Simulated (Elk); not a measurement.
# MgO in Elk: the effect of functional

The system is MgO.

```
CELL_PARAMETERS angstrom
2.93802 0.00000 0.00000
-1.46901 2.54440 0.00000
0.00000 0.00000 2.67968
ATOMIC_POSITIONS crystal
Mg 0.00000 0.00000 0.00000
O 0.33333 0.66667 0.50000
```

Measurements of this composition are mostly on another form, of space group No. 225.

Alike in all runs:

```yaml
Program: Elk 11.2.3 (patched build)
Task: band structure
Potentials_or_basis: APW+lo
rgkmax: 8
k_mesh: 10 × 10 × 10
Occupations: fermi-dirac, width 0.05 eV
Spin: no spin polarisation
```

```tsv
functional	gap on the mesh (eV)
LDA	2.96
PBEsol	2.94
TB-mBJ	?
```

Problem. What does the run with functional TB-mBJ give?

Solution. gap on the mesh 5.42 eV.

Caveats: this is a model potential without an energy functional, so only levels have meaning (some runs).

Wall times with 2 atoms in the input: LDA band structure, 52 s; PBEsol band structure, 58 s; TB-mBJ band structure, 4.8 min. They ran on 2 threads of Arm Neoverse V1. This isn't a like-for-like benchmark. The hosts were shared with other jobs, which can slow a run.
